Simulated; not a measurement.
**Th3Sb4: do the settings matter for the field gradients?**

Cell: a COD entry (the entry's cell lengths or inner coordinates differ somewhat from later room-temperature determinations).

Space group I-43d (No. 220); a = 9.3720 Å.

| site | Wyckoff | site symmetry | x | y | z |
| --- | --- | --- | --- | --- | --- |
| Th | 12a | -4.. | 0.3750 | 0.0000 | 0.2500 |
| Sb | 16c | .3. | 0.0833 | 0.0833 | 0.0833 |

One atom of each set is listed; the run and its k-mesh use a cell of 14 atoms with edges of 8.12, 8.12, 8.12 Å.

Reference run. All values are calculated (DFT, PBE, plane waves and PAW, scalar-relativistic, 420 eV cutoff, Γ-centred 5×5×5 k-points, Fermi–Dirac smearing 0.05 eV), not measured.

Question: The input is changed as follows: `hamiltonian.hubbard`: not typed → {sites: [{species: Th, l: f, u_eff: 3.0}], double_counting: fll}; `scf.occupations.method`: fermi_dirac → methfessel_paxton; `scf.occupations.width`: 0.05 → 0.025; `basis.ecutrho_ratio`: not typed → 6. What happens to V_zz (10²¹ V/m²) and η?

Answer: 

| site | V_zz reference | η reference | V_zz changed | η changed |
| --- | --- | --- | --- | --- |
| Th | -2.81 | 0.00 | -1.98 | 0.00 |
| Sb | -4.16 | 0.00 | -4.46 | 0.00 |

The largest change of V_zz is on Th, from -2.81 to -1.98. In per cent, |V_zz| changes by -30 on Th, +7 on Sb (all sites that start above 2). SCF iterations: 7 and 8. New warnings: filled band counts differ across k points.

On the reference run: The largest force is 0.3 eV/Å, so the atoms aren't at the calculated equilibrium and relaxing them would move these values. The run finds no gap above 0.1 eV (a metal, or nearly one), so the gradients can move by 10 % or more with the k-mesh. Spin–orbit coupling is left out, which shifts gradients on Th by tens of per cent. With these PAW files V_zz is typically within 2 to 3 % of all-electron values, but misses above 10 % occur on Sb. Semilocal functionals make gaps too small and can close them, so the real compound need not be a metal.

Timing: of two timed runs behind this (inputs of 14 atoms), the shorter needed 85 s of wall time and the longer 1.9 min, on one thread of Arm Neoverse V2. Launch command: `dft run input.yaml --threads 1 --pin off --max-ram 3072MiB --backend cpu --events-out ev --progress --plain --runs-dir out`. The hosts were shared with other jobs. The program was a development build.
